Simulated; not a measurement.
# Calculated with an electronic-structure code: PbAu2, settings compared

Launch command:

```bash
dft run input.yaml --threads 1 --pin off --max-ram 2560MiB --backend cpu --events-out ev --progress --plain --runs-dir out
```

Input:

```yaml
crystal:
  lattice:
    - [0.0, 4.010858, 4.010858]
    - [4.010858, 0.0, 4.010858]
    - [4.010858, 4.010858, 0.0]
  atoms:
    - { symbol: Pb, position: [0.0, 0.0, 0.0] }
    - { symbol: Pb, position: [0.25, 0.25, 0.25] }
    - { symbol: Au, position: [0.625, 0.625, 0.625] }
    - { symbol: Au, position: [0.125, 0.625, 0.625] }
    - { symbol: Au, position: [0.625, 0.625, 0.125] }
    - { symbol: Au, position: [0.625, 0.125, 0.625] }
  symmetry: { tolerance: 0.0003 }
kpoints:
  mp_grid: { grid: [4, 4, 4], shift: [0, 0, 0] }
magnetization:
  spin_polarized: false
scf:
  occupations: { method: fermi_dirac }
hamiltonian:
  pseudopotentials: { kind: paw }
  xc: pbe
basis:
  ecutwfc: 420
output:
  forces: true
  stress: true
  eigenvalues: true
relax:
  max_steps: 40
  cell: {}
```

Origin of the cell: a database entry, scaled a little.

The smearing width isn't typed, so it takes its default of 0.1 eV.

Output of this run (shortened):

```
SCF iter   1: F=—  HF=-76410.494245 eV  Δρ=3.15e-3  dr2=1.13e-2  defer=10
SCF iter   2: F=—  HF=-76410.494664 eV  Δρ=1.44e-3  dr2=1.49e-3  defer=11
SCF iter   3: F=—  HF=-76410.494804 eV  Δρ=5.41e-4  dr2=2.35e-4  defer=11
SCF iter   4: F=—  HF=-76410.494889 eV  Δρ=9.62e-5  dr2=1.07e-5  defer=11
SCF iter   5: F=—  HF=-76410.494860 eV  Δρ=1.67e-5  dr2=4.55e-7  defer=11
SCF iter   6: F=-76410.494860 eV  HF=-76410.494860 eV  Δρ=4.30e-6  dr2=1.80e-8
relax step   1: F+E_penalty+E_count = -76410.494860 eV  Δ(F+E_penalty+E_count) = +0.000e0 eV  max|allowed force component| = 2.217e-18 eV/Å  Δτ_max = 0.0000 Å  P = +3.397 GPa  Ω = 129.045 Å³ […]
relax step   2: F+E_penalty+E_count = -76410.498573 eV  Δ(F+E_penalty+E_count) = -3.713e-3 eV  max|allowed force component| = 1.133e-16 eV/Å  Δτ_max = 0.0000 Å  P = -2.701 GPa  Ω = 138.708 Å³ […]
relax step   3: F+E_penalty+E_count = -76410.542013 eV  Δ(F+E_penalty+E_count) = -4.344e-2 eV  max|allowed force component| = 7.324e-17 eV/Å  Δτ_max = 0.0000 Å  P = -0.253 GPa  Ω = 134.256 Å³ […]
relax step   4: F+E_penalty+E_count = -76410.542442 eV  Δ(F+E_penalty+E_count) = -4.285e-4 eV  max|allowed force component| = 7.556e-17 eV/Å  Δτ_max = 0.0000 Å  P = -0.005 GPa  Ω = 133.855 Å³ […]
relax step   5: F+E_penalty+E_count = -76410.543697 eV  Δ(F+E_penalty+E_count) = -1.256e-3 eV  max|allowed force component| = 7.035e-17 eV/Å  Δτ_max = 0.0000 Å  P = -0.011 GPa  Ω = 133.855 Å³  stress off target by 1.05e-2 GPa […]
SCF 5 converged in 6 iterations: F = -76410.543697 eV  dr2 = 4.67e-12
basis re-selected at this cell: Δ(F+E_penalty+E_count) = -1.256e-3 eV, ΔP = -0.005 GPa vs the last step (what re-selecting the basis moved, of the pressure what is left beyond the Pulay corre […]
SCF converged after 6 iterations
Free energy (F): -76410.543697 eV
Harris-Foulkes:  -76410.543697 eV  (|F-HF|=0.00e0)
Internal energy: -76410.468480 eV  (E = F + TS)
E sigma→0 (E₀):  -76410.506089 eV
Entropy (-TS):   -0.075217 eV (-12.536 meV/atom)
Fermi energy:    15.016159 eV
--- Per-component energies (eV) ---
  E_band       = -1176.639063
  E_kinetic    = 2993.859859
  E_local      = -10878.927177  (includes V_loc(G=0)·N_el)
  E_nonlocal   = 994.322520
  E_hartree    = 4596.018649
  E_xc         = -1353.419641
  E_vxc        = -1365.302127  (∫ρ·V_xc dr)
  E_paw        = -59635.683433  (= ΣΔE_a)
  E_vpaw       = -2112.635096  (= ΣTr[D̂ρ^β])
  E_aug_tail   = 0.005719  (compensation charges beyond the density's cutoff)
  E_ewald      = -13126.644976
  E_smearing   = -0.075217  (= −TS)
  Σ components = -76410.543697   (vs F -76410.543697, Δ=0.00e0)
--- Forces (eV/Å), atoms counted from 1 ---
  atom   1  Pb     0.000000     0.000000     0.000000
  atom   2  Pb    -0.000000    -0.000000    -0.000000
  atom   3  Au     0.000000    -0.000000     0.000000
  atom   4  Au     0.000000    -0.000000    -0.000000
  atom   5  Au     0.000000     0.000000     0.000000
  atom   6  Au     0.000000     0.000000    -0.000000
  max |Σ_I F_I| component: 8.10e-18 eV/Å
--- Stress (GPa, compression-positive) ---
       -0.010512      -0.000000      -0.000000
        0.000000      -0.010512       0.000000
       -0.000000       0.000000      -0.010512
  P = ⅓ Tr σ = -0.0105 GPa (-0.105 kbar)
--- Relaxed structure (4 steps of the walk, 4 accepted, 1 SCFs on fresh bases) ---
  F+E_penalty+E_count = -76410.543697 eV   max|allowed force component| = 7.035e-17 eV/Å   (the final SCF, on the basis selected at the relaxed cell)
  cell:  # Å, volume = 133.8553 Å³
    - [0.0, 4.060085, 4.060085]
    - [4.060085, 0.0, 4.060085]
    - [4.060085, 4.060085, 0.0]
  atoms:
    - { symbol: Pb, position: [0.0, 0.0, 0.0] }
    - { symbol: Pb, position: [0.25, 0.25, 0.25] }
    - { symbol: Au, position: [0.625000, 0.625000, 0.625000] }
    - { symbol: Au, position: [0.125, 0.625000, 0.625000] }
    - { symbol: Au, position: [0.625000, 0.625000, 0.125] }
    - { symbol: Au, position: [0.625000, 0.125, 0.625000] }
```

The same input was run again with these changes:

1. `basis.ecutwfc` 420 → "29.4 Ry"
2. `magnetization` { spin_polarized: false } → { spin_polarized: true } (starts: ferro); typed moments: Pb1 1, Pb2 2, Au3 2, Au4 1, Au5 1, Au6 1
3. `hamiltonian.xc` pbe → pbesol; `hamiltonian.hubbard` default → { sites: [{ species: Au, l: d, u_eff: 6.0 }], double_counting: fll }
4. `scf.occupations` { method: fermi_dirac } → { method: fixed }; `scf.max_iter` default → 60

```csv
run,end,SCF iterations,volume (Å³/atom),max force component (eV/Å),moment (μB),ΔE(σ→0) (meV/atom)
base,converged,29,22.31,0.000,–,0
1,converged,29,22.31,0.000,–,0.38
2,converged,39,22.31,0.000,0.00,0.00
3,converged,22,21.64,0.000,–,–
4,converged,29,22.23,0.000,–,-0.33
```

Energies are compared only where functional, datasets, charge and starting cell are the same.

Caveats of the base run: no spin-orbit coupling, though heavy elements are present; the k mesh is coarse if the cell is a metal; the relaxation held the start's symmetry, so the end may be a saddle point.

Run 1: the cutoff lies below the datasets' advice.
Run 2: a starting moment was lost.

The base run took 20 s of wall time on 1 CPU thread(s) of a shared host, from the program's own first density.
